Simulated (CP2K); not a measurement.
**ZnAg in CP2K: tuning threads**

Input of the first run (threads 32); the others differ in this setting and in those tied to it:

The input znag_tune.inp:

```
&GLOBAL
  PROJECT znag_tune
  RUN_TYPE ENERGY_FORCE
  PRINT_LEVEL LOW
&END GLOBAL
&FORCE_EVAL
  METHOD QS
  STRESS_TENSOR ANALYTICAL
  &DFT
    BASIS_SET_FILE_NAME BASIS_MOLOPT
    POTENTIAL_FILE_NAME GTH_POTENTIALS
    &MGRID
      CUTOFF 450
      REL_CUTOFF 60
      NGRIDS 4
    &END MGRID
    &QS
      METHOD GPW
      EPS_DEFAULT 1.0E-9
    &END QS
    &KPOINTS
      SCHEME MONKHORST-PACK 7 7 7
      GAMMA_CENTERED T
      SYMMETRY T
      SYMMETRY_BACKEND SPGLIB
    &END KPOINTS
    &SCF
      SCF_GUESS ATOMIC
      EPS_SCF 1.0E-6
      MAX_SCF 80
      ADDED_MOS 13
      CHOLESKY OFF
      EPS_EIGVAL 1.0E-7
      &DIAGONALIZATION ON
        ALGORITHM STANDARD
      &END DIAGONALIZATION
      &MIXING ON
        METHOD BROYDEN_MIXING
        ALPHA 0.4
        BETA 1.5
        NBUFFER 8
      &END MIXING
      &SMEAR ON
        METHOD FERMI_DIRAC
        ELECTRONIC_TEMPERATURE [K] 116.045
      &END SMEAR
    &END SCF
    &XC
      &XC_FUNCTIONAL
        &LDA_X
        &END LDA_X
        &LDA_C_PW
        &END LDA_C_PW
      &END XC_FUNCTIONAL
    &END XC
    &PRINT
      &KPOINTS ON
      &END KPOINTS
      &MULLIKEN ON
      &END MULLIKEN
      &MO ON
        ENERGIES T
        OCCUPATION_NUMBERS T
        &EACH
          QS_SCF 0
        &END EACH
        ADD_LAST NUMERIC
      &END MO
    &END PRINT
  &END DFT
  &SUBSYS
    &CELL
      ABC 3.1560000000 3.1560000000 3.1560000000
      ALPHA_BETA_GAMMA 90.0000000000 90.0000000000 90.0000000000
      PERIODIC XYZ
    &END CELL
    &COORD
      SCALED
      Ag  -0.0091360000 0.0015670000 0.0154050000
      Zn  0.5102620000 0.5062040000 0.4961390000
    &END COORD
    &KIND Ag
      BASIS_SET DZVP-MOLOPT-SR-GTH-q11
      POTENTIAL GTH-PADE-q11
    &END KIND
    &KIND Zn
      BASIS_SET DZVP-MOLOPT-SR-GTH-q12
      POTENTIAL GTH-PADE-q12
    &END KIND
    &PRINT
      &ATOMIC_COORDINATES ON
      &END ATOMIC_COORDINATES
      &CELL ON
      &END CELL
    &END PRINT
  &END SUBSYS
  &PRINT
    &FORCES ON
    &END FORCES
    &STRESS_TENSOR ON
    &END STRESS_TENSOR
  &END PRINT
&END FORCE_EVAL
```

Potentials or basis: GTH_POTENTIALS Ag GTH-PADE-q11, Zn GTH-PADE-q12; DZVP-MOLOPT-SR-GTH basis.

Launch:

```bash
$ OMP_NUM_THREADS=32 cp2k.psmp -i znag_tune.inp -o znag_tune.out
```

The cell isn't the ideal one: atoms moved at random, drawn with an rms of 0.05 Å.

Hardware: Arm Neoverse N1.

| threads | energy less the last converged row (meV/atom) | SCF cycles | wall time (s) | peak memory (GiB) |
| --- | --- | --- | --- | --- |
| 32 | 0.00 | 14 | 93 | 0.39 |
| 16 | 0.00 | 14 | 69 | 0.34 |
| 8 | 0.00 | 14 | 58 | 0.32 |
| 4 | 0.00 | 14 | 58 | 0.31 |
| 2 | 0.00 | 14 | 66 | 0.3 |
| 1 | 0.00 | 14 | 81 | 0.3 |

Fastest here: 4 (58 s), level within noise with 16, 8, 2; slowest of those that converged: 32 (93 s). These are single runs, one after another on one machine, so differences under about a fifth mean little.
